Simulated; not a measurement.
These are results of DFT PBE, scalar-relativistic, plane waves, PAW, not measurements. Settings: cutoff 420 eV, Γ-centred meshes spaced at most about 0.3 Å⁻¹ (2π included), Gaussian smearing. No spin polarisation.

These are static total energies at zero pressure.

Two forms of KMgF3 were relaxed alike.

1.

```
CELL_PARAMETERS angstrom
5.89767 0.00000 0.00000
-2.94884 5.10753 0.00000
0.00000 0.00000 5.25183
ATOMIC_POSITIONS crystal
K 0.66667 0.33333 0.25000
K 0.33333 0.66667 0.75000
Mg 0.00000 0.00000 0.00000
Mg 0.00000 0.00000 0.50000
F 0.85174 0.14826 0.75000
F 0.14826 0.29651 0.25000
F 0.14826 0.85174 0.25000
F 0.29651 0.14826 0.75000
F 0.85174 0.70349 0.75000
F 0.70349 0.85174 0.25000
```

2.

```
CELL_PARAMETERS angstrom
4.05388 0.00000 0.00000
0.00000 4.05388 0.00000
0.00000 0.00000 4.05388
ATOMIC_POSITIONS crystal
K 0.50000 0.50000 0.50000
Mg 0.00000 0.00000 0.00000
F 0.00000 0.50000 0.00000
F 0.00000 0.00000 0.50000
F 0.50000 0.00000 0.00000
```

Problem. Which would you expect to be lower, and how large is the difference?

Solution. Cell 2 is lower, by 105 meV/atom. Cell 1 has the hexagonal perovskite (2H) type, space group P6_3/mmc (No. 194), 15.8 Å³/atom and a gap of 6.33 eV on its mesh; cell 2 has the cubic perovskite type, space group Pm-3m (No. 221), 13.3 Å³/atom and a gap of 6.96 eV. Counting F atoms around K and Mg (those within 1.25 times the shortest such distance or 1.15 times the sum of covalent radii, 1.27 where that leaves under three; a plus sign parts nearer from farther groups), cell 1 has K 6+6, Mg 6 and cell 2 has K 12, Mg 6. The denser one is the lower, and pressure would at first widen the difference. Origin: cell 1, invented; cell 2, reached from a cell as deposited in COD, among other starts. Checks on cell 2: no imaginary mode on a 2×2×2 q mesh.

Kohn–Sham gaps at this level usually fall short of measured ones. Cells relaxed within their symmetry can be saddle points.
